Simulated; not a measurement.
## ZnPt: single point with PBE

The system is ZnPt.

```
Pt Zn
1.0
     2.86400    0.00000    0.00000
     0.00000    2.86400    0.00000
     0.00000    0.00000    3.51000
Pt Zn
1 1
Direct
  0.98336 0.00750 0.99367
  0.48172 0.48618 0.49809
```

The cell isn't the ideal one: atoms moved at random, drawn with an rms of 0.05 Å.

- Program: an electronic-structure code
- Task: single point
- Functional: PBE
- Potentials or basis: built-in PAW
- Cutoff: 420 eV (not typed: the program's choice for these potentials)
- k mesh: 9 × 9 × 8
- Occupations: fermi-dirac, width 0.05 eV
- Spin: no spin polarisation

```yaml
Pressure: 2.8 GPa
Largest_force: 0.282 eV/Å
Band_gap_on_the_k_mesh: none (metal or under the smearing width)
```

Forces in eV/Å, atoms in the order of the input:
```
Pt  -0.020 -0.259  0.111
Zn   0.020  0.259 -0.111
```

Stress tensor (GPa, compression positive):
```
 3.13  0.02 -0.01
 0.02  2.97 -0.14
-0.01 -0.14  2.26
```

Levels at points of the mesh, in eV from the Fermi level:
| k point | band 13 | band 14 | band 15 | band 16 | band 17 | band 18 |
| --- | --- | --- | --- | --- | --- | --- |
| (0.00, 0.00, 0.00) | -1.54 | -1.53 | -0.96 | 2.44 | 8.35 | 8.36 |
| (0.00, 0.00, -0.50) | -2.43 | -2.42 | -1.93 | -1.03 | 12.22 | 13.50 |

It took 5.3 s on 2 threads of Arm Neoverse V2, with other jobs on the host, peak memory 0.46 GiB.

The run has no spin-orbit coupling, so splittings on Pt are missing.
